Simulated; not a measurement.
B2W:

```
W B
1.0
     3.02000    0.00000    0.00000
    -1.51000    2.61540    0.00000
     0.00000    0.00000    3.05000
W B
1 2
Direct
  0.00000 0.00000 0.00000
  0.66667 0.33333 0.50000
  0.33333 0.66667 0.50000
```

Base run:

```yaml
Program: an electronic-structure code
Functional: r2SCAN
Potentials_or_basis: all-electron LAPW, scalar-relativistic
Cutoff: 285 eV
Density_cutoff: 1139 eV
Basis_error_allowed: 0.002 eV/atom
k_mesh: 10 × 10 × 9
Occupations: fermi-dirac, width 0.05 eV
Spin: no spin polarisation
```

Its results: pressure 32.5 GPa.

Problem. The run is repeated on the same cell with these changes: functional from r2SCAN to LDA. What comes out?

Solution. Pressure 22.1 GPa.

Caveats: the pressure on the cell as given is tens of GPa (some runs).

Not every run made on this cell is shown here.

Wall times with 3 atoms in the input: LDA band structure, 17 s; r2SCAN band structure, 18 s. They ran on 2 threads of Arm Neoverse V1. This isn't a like-for-like benchmark. The hosts were shared, and the program was a development build.
